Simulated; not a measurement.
Starting structure, 1 TiF4 a cell, flat, over a hollow Zn-Zn-S site (ZnS, F-43m (No. 216), (1 1 0) face):

```yaml
crystal:
  lattice:
    - [7.60169, 0.00000, 0.00000]
    - [0.00000, 5.37521, 0.00000]
    - [0.00000, 0.00000, 25.73357]
  atoms:
    - { symbol: Zn, position: [0.25000, 0.50000, 0.31088] }
    - { symbol: Zn, position: [0.75000, 0.50000, 0.31088] }
    - { symbol: S, position: [0.50000, 0.25000, 0.31088] }
    - { symbol: S, position: [0.00000, 0.25000, 0.31088] }
    - { symbol: Zn, position: [0.50000, 0.00000, 0.38473] }
    - { symbol: Zn, position: [0.00000, 0.00000, 0.38473] }
    - { symbol: S, position: [0.75000, 0.75000, 0.38473] }
    - { symbol: S, position: [0.25000, 0.75000, 0.38473] }
    - { symbol: Zn, position: [0.75000, 0.50253, 0.46182] }
    - { symbol: Zn, position: [0.25000, 0.50253, 0.46182] }
    - { symbol: S, position: [0.00000, 0.25215, 0.45907] }
    - { symbol: S, position: [0.50000, 0.25215, 0.45907] }
    - { symbol: Zn, position: [0.00000, 0.93400, 0.51718] }
    - { symbol: Zn, position: [0.50000, 0.93400, 0.51718] }
    - { symbol: S, position: [0.25000, 0.73087, 0.53846] }
    - { symbol: S, position: [0.75000, 0.73087, 0.53846] }
    - { symbol: Ti, position: [0.63885, 0.98339, 0.65800] }
    - { symbol: F, position: [0.75000, 0.19963, 0.61852] }
    - { symbol: F, position: [0.48593, 0.14057, 0.69749] }
    - { symbol: F, position: [0.79176, 0.82618, 0.69749] }
    - { symbol: F, position: [0.52769, 0.76712, 0.61852] }
```

Theory: DFT PBE+D3(BJ), scalar-relativistic, plane waves, PAW. Cutoff 420 eV; k points 2×3×1 on the computed 21-atom cell (Γ-centred); Gaussian smearing, width 0.05 eV; no spin polarisation. The cell repeats along c with a dipole correction in the vacuum.

Atoms 1, 2, 3, 4, 5, 6, 7, 8 (counted from 1) are held. The cell is fixed. Force threshold 0.04 eV/Å.

Q: Where does it end?

A: The energy falls by 0.828 eV in 45 steps, to:

```yaml
crystal:
  lattice:
    - [7.60169, 0.00000, 0.00000]
    - [0.00000, 5.37521, 0.00000]
    - [0.00000, 0.00000, 25.73357]
  atoms:
    - { symbol: Zn, position: [0.25000, 0.50000, 0.31088] }
    - { symbol: Zn, position: [0.75000, 0.50000, 0.31088] }
    - { symbol: S, position: [0.50000, 0.25000, 0.31088] }
    - { symbol: S, position: [0.00000, 0.25000, 0.31088] }
    - { symbol: Zn, position: [0.50000, 0.00000, 0.38473] }
    - { symbol: Zn, position: [0.00000, 0.00000, 0.38473] }
    - { symbol: S, position: [0.75000, 0.75000, 0.38473] }
    - { symbol: S, position: [0.25000, 0.75000, 0.38473] }
    - { symbol: Zn, position: [0.75000, 0.49491, 0.45923] }
    - { symbol: Zn, position: [0.24997, 0.50893, 0.46299] }
    - { symbol: S, position: [0.00169, 0.25099, 0.45883] }
    - { symbol: S, position: [0.49828, 0.25102, 0.45884] }
    - { symbol: Zn, position: [0.00624, 0.95706, 0.52294] }
    - { symbol: Zn, position: [0.49368, 0.95705, 0.52293] }
    - { symbol: S, position: [0.24997, 0.73268, 0.54047] }
    - { symbol: S, position: [0.74995, 0.73315, 0.53487] }
    - { symbol: Ti, position: [0.74996, 0.39583, 0.61582] }
    - { symbol: F, position: [0.55115, 0.27899, 0.58536] }
    - { symbol: F, position: [0.74971, 0.67610, 0.65124] }
    - { symbol: F, position: [0.94893, 0.27902, 0.58543] }
    - { symbol: F, position: [0.74999, 0.19381, 0.66960] }
```

The end is the local minimum or symmetric point that this start leads to. The slab is only 5.7 Å thick, so the energy isn't converged with thickness.

Cost: 1 run of about 23 core-minutes, on AMD EPYC 9R14 (Zen 4) (shared hosts).